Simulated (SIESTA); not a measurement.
Crystal: Sn2Pt.

```xyz
3
Lattice="0.0000 3.2125 3.2125 3.2125 0.0000 3.2125 3.2125 3.2125 0.0000" Properties=species:S:1:pos:R:3 pbc="T T T"
Pt    0.0000    0.0000    0.0000
Sn    4.8187    4.8187    4.8187
Sn    1.6062    1.6062    1.6062
```

```yaml
Program: SIESTA 5.4.2
Task: relaxation of cell and atoms
Functional: PBE
Potentials_or_basis: PseudoDojo 0.4 standard (PBE files)
Basis: DZP (energy shift 0.003 Ry; two zetas on semicore shells)
Grid_cutoff: 1200 Ry
Energy_shift: 0.003 Ry
k_mesh: 5 × 5 × 5
Occupations: fermi-dirac, width 0.05 eV
Spin: no spin polarisation
```

At the start: pressure 7.7 GPa; volume 22.10 Å³/atom.

**Question.** Where does the relaxation end?

**Answer.** Over 4 steps the energy falls by 36.0 meV/atom and the volume is 23.75 Å³/atom (+7.5 %); space group Fm-3m (No. 225, to 0.05 Å).

Step by step:
| step | energy change (eV) | largest force (eV/Å) | pressure (GPa) | volume (Å³) |
| --- | --- | --- | --- | --- |
| 1 | 0.0000 | 0.0000 | 7.70 | 66.31 |
| 2 | -0.0235 | 0.0000 | 6.74 | 66.83 |
| 3 | -0.1076 | 0.0000 | 0.56 | 70.80 |
| 4 | -0.1080 | 0.0000 | -0.01 | 71.26 |

Final structure:
```yaml
crystal:
  lattice:
    - [0.00002, 3.29054, 3.29054]
    - [3.29054, 0.00002, 3.29054]
    - [3.29054, 3.29054, 0.00002]
  atoms:
    - { symbol: Pt, position: [0.00000, 0.00000, 0.00000] }
    - { symbol: Sn, position: [0.75000, 0.75000, 0.75000] }
    - { symbol: Sn, position: [0.25000, 0.25000, 0.25000] }
```

Caveat: short orbitals over semicore shells can move pressures by several GPa; the basis of atomic orbitals isn't converged, which shifts pressures, moduli and gaps.

The PBE cell relaxation behind this (3 atoms in its input) took 5.7 min (wall time) on one thread of Intel Xeon 6975P-C (Granite Rapids). Command: `siesta < Sn2Pt.fdf > Sn2Pt.out 2>&1`. The host was shared with other jobs, which can slow a run.
